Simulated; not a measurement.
The geometry is COD entry 1537681, unchecked; take it as a test cell. The listed cell was then made from it by scaling, straining or moving an atom.

An input for InTe: DFT, PBE, PAW with the program's default frozen-core files, scalar-relativistic.

```yaml
crystal:
  lattice:
    - [0.0, 2.8656370005, 2.8656370005]
    - [2.8656370005, 0.0, 2.8656370005]
    - [2.8656370005, 2.8656370005, 0.0]
  atoms:
    - { symbol: In, position: [0.0, 0.0, 0.0] }
    - { symbol: Te, position: [0.5, 0.5, 0.5] }
kpoints:
  mp_grid: { grid: [12, 12, 12] }
scf:
  occupations: { method: fermi_dirac, width: 0.03 }
hamiltonian:
  xc: pbe
  pseudopotentials: { kind: paw }
output:
  forces: true
  stress: true
  eigenvalues: true
  efg: { contact_densities: true }
```

The results part of the log:

```
SCF 1 converged in 6 iterations: F = -12577.611512 eV  dr2 = 3.45e-8
  greatest PAW one-centre occupation: 0.998 electrons in one spin orbital (limit 2), on the Te atom at site 1 (counted from 0), in its partial waves of l = 2
SCF converged after 6 iterations
Free energy (F): -12577.611512 eV
Harris-Foulkes:  -12577.611512 eV  (|F-HF|=3.97e-8)
Internal energy: -12577.609920 eV  (E = F + TS)
E sigma→0 (E₀):  -12577.610716 eV
Entropy (-TS):   -0.001592 eV (-0.796 meV/atom)
Fermi energy:    13.760591 eV
--- Per-component energies (eV) ---
  E_band       = -186.632336
  E_kinetic    = 429.948035
  E_local      = -1991.714004  (includes V_loc(G=0)·N_el)
  E_nonlocal   = 57.305994
  E_hartree    = 1103.904081
  E_xc         = -343.611233
  E_vxc        = -208.767370  (∫ρ·V_xc dr)
  E_paw        = -8816.099537  (= ΣΔE_a)
  E_vpaw       = -681.202533  (= ΣTr[D̂ρ^β])
  E_aug_tail   = -0.000145  (compensation charges beyond the density's cutoff)
  E_ewald      = -3017.343111
  E_smearing   = -0.001592  (= −TS)
  E_closure    = -0.000000  (closes the sum)
  Σ components = -12577.611512   (vs F -12577.611512, Δ=0.00e0)
--- Forces (eV/Å), atoms counted from 1 ---
  atom   1  In    -0.00000000    -0.00000000    -0.00000000
  atom   2  Te     0.00000000    -0.00000000     0.00000000
  max |Σ_I F_I| component: 1.62e-29 eV/Å
--- Stress (GPa, compression-positive) ---
       21.961104       0.000000      -0.000000
        0.000000      21.961104      -0.000000
       -0.000000       0.000000      21.961104
  P = ⅓ Tr σ = 21.9611 GPa (219.611 kbar)
--- PAW observables at the nuclei: V_zz in 10²¹ V/m², potentials from the cell's mean, atoms counted from 1 ---
  atom   1  In V_zz =    -0.000000   η = 0.0000   by run symmetry: forbidden
            electrostatic potential = -7943.422931 V   contact ρ = 1133059.458144 e/Å³
  atom   2  Te V_zz =    -0.000000   η = 0.0000   by run symmetry: forbidden
            electrostatic potential = -8653.121108 V   contact ρ = 1468735.217961 e/Å³
--- Band table (eV; the first three rows and the last of 72) ---
  k-point 0: bands = ["-23.9828", "-23.9828", "-23.9718", "-23.9718", "-23.9718", "-1.5371", "-1.5371", "-1.4958", "-1.4958", "-1.4958", "-0.7454", "11.5573", "11.5573", "11.5573", "12.6085", "19.0135", "19.0135", "19.0135", "19.4689"]
  k-point 1: bands = ["-23.9827", "-23.9827", "-23.9717", "-23.9716", "-23.9716", "-1.5420", "-1.5420", "-1.4965", "-1.4927", "-1.4927", "-0.6647", "10.5065", "11.5725", "11.5725", "13.5209", "18.3343", "18.7216", "18.7216", "19.3628"]
  k-point 2: bands = ["-23.9825", "-23.9825", "-23.9714", "-23.9711", "-23.9711", "-1.5571", "-1.5571", "-1.4993", "-1.4827", "-1.4827", "-0.4268", "9.0559", "11.6215", "11.6215", "14.4633", "17.6819", "17.7595", "17.7595", "19.2613"]
  k-point 71: bands = ["-23.9834", "-23.9808", "-23.9700", "-23.9700", "-23.9667", "-1.9004", "-1.5680", "-1.4793", "-1.4793", "-1.4040", "2.2727", "7.1262", "7.7991", "7.7991", "14.4183", "16.3664", "18.8717", "18.8717", "23.2210"]
```

Time and hardware: the run behind this (2 atoms in its input) took 4.8 s of wall time on one thread (processor not recorded). The program was a development build.
